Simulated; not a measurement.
A relaxation computed with an electronic-structure code, from input to last step.

```yaml
crystal:
  lattice:
    - [-2.7716866912, 2.7716866912, 5.5416264242]
    - [2.7716866912, -2.7716866912, 5.5416264242]
    - [2.7716866912, 2.7716866912, -5.5416264242]
  atoms:
    - { symbol: Zn, position: [0.75, 0.25, 0.5] }
    - { symbol: Cu, position: [0.25, 0.75, 0.5] }
    - { symbol: Cu, position: [0.0, 0.0, 0.0] }
    - { symbol: Sn, position: [0.5, 0.5, 0.0] }
    - { symbol: Se, position: [0.6303820344, 0.6402616392, 0.5325982743] }
    - { symbol: Se, position: [0.1076633649, 0.0977837601, 0.4674017257] }
    - { symbol: Se, position: [0.9022162399, 0.3696179656, 0.0098796049] }
    - { symbol: Se, position: [0.3597383608, 0.8923366351, 0.9901203951] }
basis:
  ecutwfc: 420
kpoints:
  mp_grid: { grid: [10, 10, 10] }
hamiltonian:
  xc: pbesol
scf:
  occupations: { method: gaussian, width: 0.1 }
output:
  forces: true
  stress: true
  eigenvalues: true
relax:
  adjacent_minimum: "off"
  f_tol: 0.01
  max_steps: 30
  cell: { stress_tol: 0.1, fix: [volume] }
```

```bash
dft run input.yaml --threads 2 --pin off --max-ram 5120MiB --backend cpu --events-out ev --progress --plain --runs-dir out
```

Theory: DFT PBEsol, scalar-relativistic, plane waves, PAW.

The volume is held at 0.94 times that of the relaxed cell.

Of 3 frames 3 are shown, positions in Å and forces in eV/Å; the SCF threshold varies from step to step. Steps run on the plane waves of an earlier cell, with a Pulay correction in the pressure. The basis is chosen afresh for the last frame, the zero of the energies, and at times for earlier ones too; energy and pressure step there, also at an unchanged geometry.

```xyz
8
Lattice="-2.7717 2.7717 5.5416 2.7717 -2.7717 5.5416 2.7717 2.7717 -5.5416" Properties=species:S:1:pos:R:3:forces:R:3 pbc="T T T" step=1 free_energy_over_end_meV_per_atom=0.05 pressure_GPa=4.79
Zn    0.0000    2.7717    2.7708    0.0000    0.0000    0.0000
Cu    2.7717    0.0000    2.7708    0.0000    0.0000    0.0000
Cu    0.0000    0.0000    0.0000    0.0000    0.0000    0.0000
Sn    0.0000    0.0000    5.5416    0.0000    0.0000    0.0000
Se    1.5036    1.4488    4.0900    0.0229    0.0332   -0.0220
Se    1.2681    1.3229   -1.4517   -0.0229   -0.0332   -0.0220
Se   -1.4488    1.5036    6.9933   -0.0332    0.0229    0.0220
Se    4.2205    1.2681    1.4517    0.0332   -0.0229    0.0220
8
Lattice="-2.7717 2.7717 5.5417 2.7717 -2.7717 5.5417 2.7717 2.7717 -5.5417" Properties=species:S:1:pos:R:3:forces:R:3 pbc="T T T" step=2 free_energy_over_end_meV_per_atom=0.00 pressure_GPa=4.76
Zn    0.0000    2.7717    2.7708    0.0000    0.0000    0.0000
Cu    2.7717    0.0000    2.7708    0.0000    0.0000    0.0000
Cu    0.0000    0.0000    0.0000    0.0000    0.0000    0.0000
Sn    0.0000    0.0000    5.5417    0.0000    0.0000    0.0000
Se    1.5058    1.4519    4.0876   -0.0004    0.0013    0.0068
Se    1.2659    1.3198   -1.4541    0.0004   -0.0013    0.0068
Se   -1.4519    1.5058    6.9958   -0.0013   -0.0004   -0.0068
Se    4.2235    1.2659    1.4541    0.0013    0.0004   -0.0068
8
Lattice="-2.7717 2.7717 5.5417 2.7717 -2.7717 5.5417 2.7717 2.7717 -5.5417" Properties=species:S:1:pos:R:3:forces:R:3 pbc="T T T" step=3 free_energy_over_end_meV_per_atom=0.00 pressure_GPa=4.76
Zn    0.0000    2.7717    2.7708    0.0000    0.0000    0.0000
Cu    2.7717    0.0000    2.7708    0.0000    0.0000    0.0000
Cu    0.0000    0.0000    0.0000    0.0000    0.0000    0.0000
Sn    0.0000    0.0000    5.5417    0.0000    0.0000    0.0000
Se    1.5058    1.4519    4.0876   -0.0004    0.0013    0.0068
Se    1.2659    1.3198   -1.4541    0.0004   -0.0013    0.0068
Se   -1.4519    1.5058    6.9958   -0.0013   -0.0004   -0.0068
Se    4.2235    1.2659    1.4541    0.0013    0.0004   -0.0068
```

Time: 2.6 min on 2 threads of Intel(R) Xeon(R) 6975P-C (Granite Rapids) (shared host), peak memory 1.6 GiB.